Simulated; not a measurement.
Density of states of NaCuTe

```cif
data_structure
_symmetry_space_group_name_H-M 'P 1'
_symmetry_Int_Tables_number 1
_cell_length_a 4.3800
_cell_length_b 4.3800
_cell_length_c 7.1100
_cell_angle_alpha 90.000
_cell_angle_beta 90.000
_cell_angle_gamma 90.000
_cell_volume 136.40
loop_
_atom_site_label
_atom_site_type_symbol
_atom_site_fract_x
_atom_site_fract_y
_atom_site_fract_z
_atom_site_occupancy
Na1 Na 0.50000 0.00000 0.16600 1
Na2 Na 0.00000 0.50000 0.83400 1
Cu1 Cu 0.00000 0.00000 0.50000 1
Cu2 Cu 0.50000 0.50000 0.50000 1
Te1 Te 0.50000 0.00000 0.72300 1
Te2 Te 0.00000 0.50000 0.27700 1
```

The runs use the primitive cell with vectors (4.380, 0.000, 0.000), (0.000, 4.380, 0.000), (0.000, 0.000, 7.110) Å, to which the k mesh refers.

Conventional cell: a = 4.380 Å, b = 4.380 Å, c = 7.110 Å, α = 90.00°, β = 90.00°, γ = 90.00°. Around Na (atom 1) lie 5 Te at 3.15 to 3.20 Å and 4 Cu at 3.23 Å. Around Cu (atom 3) lie 4 Te at 2.70 Å and 4 Cu at 3.10 Å. Around Te (atom 5) lie 4 Cu at 2.70 Å.

The cell is COD entry 7221371, as deposited and not checked against the literature; nothing was relaxed.

Spin–orbit coupling is left out, though it moves levels of the heavy atoms by tenths of an eV or more.

The calculation used an electronic-structure code, DFT, PBE, all-electron LAPW, scalar-relativistic.

Sampling and basis: a Γ-centred 7×7×5 k mesh, Fermi–Dirac smearing of 0.03 eV, basis error target 1 meV/atom, no spin polarisation.

Which of the resolved shells contributes most in the top eV of the valence band?

Te 5p, with 55 % of all states there; Cu 3d follows with 40 %.

Where is the centre of the filled Cu 3d states between -14 eV and the top of the filled states?

-2.37 eV from the valence-band top.

Tabulate the density of states.

States per eV and cell, averaged over 0.6 eV, from -5.3 to 5.9 eV, with energies (bin centres) from the valence-band top; empty bins are left out. The partial columns, the largest 5 alone, are projections on Löwdin-orthogonalised atomic shells (those that the program's projection atoms carry: the occupied ones and, for some elements, an empty d or f shell; other empty shells have no column), summed over atoms of an element. Weights on diffuse s and p shells depend on that basis and aren't pure angular character.
```csv
E (eV),total,Cu 3d,Te 5p,Cu 4s,Na 3s,Te 5s
-5.1,4.97,0.44,2.90,1.12,0.24,0.20
-4.5,1.28,0.17,0.77,0.20,0.09,0.03
-3.9,4.48,1.41,2.65,0.11,0.23,0.02
-3.3,9.27,4.25,4.74,0.05,0.07,0.04
-2.7,7.82,7.44,0.17,0.01,0.09,0.03
-2.1,12.85,12.10,0.51,0.06,0.04,0.05
-1.5,7.05,4.56,1.98,0.14,0.15,0.05
-0.9,4.13,1.89,1.95,0.03,0.07,0.05
-0.3,1.49,0.53,0.91,0.00,0.01,0.01
0.9,0.02,0.00,0.00,0.00,0.01,0.01
1.5,1.14,0.02,0.11,0.41,0.31,0.11
2.1,4.00,0.09,0.48,1.15,1.01,0.21
2.7,2.61,0.06,0.38,0.68,0.66,0.10
3.3,3.47,0.06,0.46,0.62,0.45,0.06
3.9,2.95,0.03,0.24,0.22,0.42,0.03
4.5,4.25,0.03,0.32,0.23,0.61,0.03
5.1,3.18,0.02,0.29,0.28,0.42,0.02
5.7,3.25,0.02,0.24,0.15,0.42,0.01
```

The run behind this (6 atoms in its input) needed 1.9 min of wall time on 2 threads (processor not recorded). The program was a development build.
